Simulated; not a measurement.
## MgO: checking an input

The cell (2 atoms) is MgO as a measured crystal structure (space group Fm-3m). The computed pressure is over 10 GPa in size, so the cell is far from the computed equilibrium volume. Source: COD entry 9006473; it may be a high-temperature, high-pressure or metastable form.

Theory: DFT, PBEsol, PAW, plane waves, scalar-relativistic (development build ahead of 0.2.0).

```yaml
crystal:
  lattice:
    - [0.0, 2.1777, 2.1777]
    - [2.1777, 0.0, 2.1777]
    - [2.1777, 2.1777, 0.0]
  atoms:
    - { symbol: Mg, position: [0.0, 0.0, 0.0] }
    - { symbol: O, position: [0.5, 0.5, 0.5] }
hamiltonian:
  xc: pbesol
  pseudopotentials: { kind: paw }
basis:
  ecutwfc: 420
kpoints:
  mp_grid: { grid: [9, 9, 9] }
scf:
  occupations: { method: fermi, width: 0.1 }
  lower_state_search: "off"
output:
  forces: true
  stress: true
```

Gaps of semilocal functionals run low against measured ones.

Command:
```sh
dft run input.yaml --threads 2 --pin off --max-ram 5120MiB --backend cpu --events-out ev --progress --plain --runs-dir out
```

Machine: 2 threads of Intel(R) Xeon(R) 6975P-C (Granite Rapids), with other jobs on the host.

Problem. Does the program run this input?

Solution. No, it refuses it: YAML parse error: error: line 17 column 26: unknown occupation method `fermi` (expected fermi_dirac | gaussian | methfessel_paxton | cold | fixed | tetrahedron | tetrahedron_uncorrected | explicit) [...]

Problem. What has to change?

Solution. The fault: unknown smearing fermi. The method is named fermi_dirac. Without it the same cell converges in 6 iterations, with a gap of 3.73 eV on the k-mesh.
